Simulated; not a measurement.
SnF₄: what symmetry allows forces and stress to be

```xyz
5
Lattice="-2.1066 2.1066 4.1244 2.1066 -2.1066 4.1244 1.8636 1.8636 -4.1244" Properties=species:S:1:pos:R:3 pbc="T T T"
Sn   -0.3312    0.3312    0.0000
F     0.1603   -0.1603    1.8688
F     0.1603   -0.1603    6.3800
F    -0.1016    1.9945    0.0000
F     1.9758   -0.1414    0.0000
```

These are results of DFT PBE, scalar-relativistic, plane waves, PAW, not measurements.

Cutoff 420 eV; k points 8×8×8 on the computed 5-atom cell (Γ-centred); Gaussian smearing, width 0.02 eV; no spin polarisation.

This distorted cell has space group Fmm2, with 4 operations.

Without a calculation: in which directions can each atom feel a force?

A force must be left unchanged by every operation that keeps its atom in place, so it lies in the space that those operations leave fixed. Atoms that the group maps onto each other feel forces of one size.
| atom | site symmetry | operations at the site | equivalent to atom | allowed force (Cartesian) |
| --- | --- | --- | --- | --- |
| Sn1 | mm2 | 4 | 1 | along (0.71, -0.71, 0.00) |
| F2 | m.. | 2 | 2 | in the plane normal to (0.71, 0.71, 0.00) |
| F3 | m.. | 2 | 2 | in the plane normal to (0.71, 0.71, 0.00) |
| F4 | .m. | 2 | 4 | in the plane normal to (0.00, 0.00, 1.00) |
| F5 | .m. | 2 | 4 | in the plane normal to (0.00, 0.00, 1.00) |

That leaves 5 independent force components of 15, tied by 1 condition that the forces sum to zero, so 4 remain. A relaxation in this cell that keeps the symmetry moves the atoms in these directions alone.

And the stress tensor?

It must be invariant under the point group, which leaves 3 independent components: yz, xz vanish; xx = yy.

Do the computed values obey this?

Yes. Forces (eV/Å):
```
Sn1  10.016 -10.016   0.000
F2   -0.432   0.432  -0.931
F3   -0.432   0.432   0.931
F4    1.421  10.573   0.000
F5  -10.573  -1.421   0.000
```

Stress (GPa, compression positive, xx yy zz yz xz xy): 51.24 51.24 -9.65 0.00 0.00 16.49. The program imposes the same operations on density, forces and stress, so this confirms the analysis and is no independent test of the calculation.

The cell holds layers, and where no dispersion correction was added their binding is poorly described.

Run time: the PBE single point behind this (5 atoms in its input) took 26 s on one thread (processor not recorded). The program was a development build.
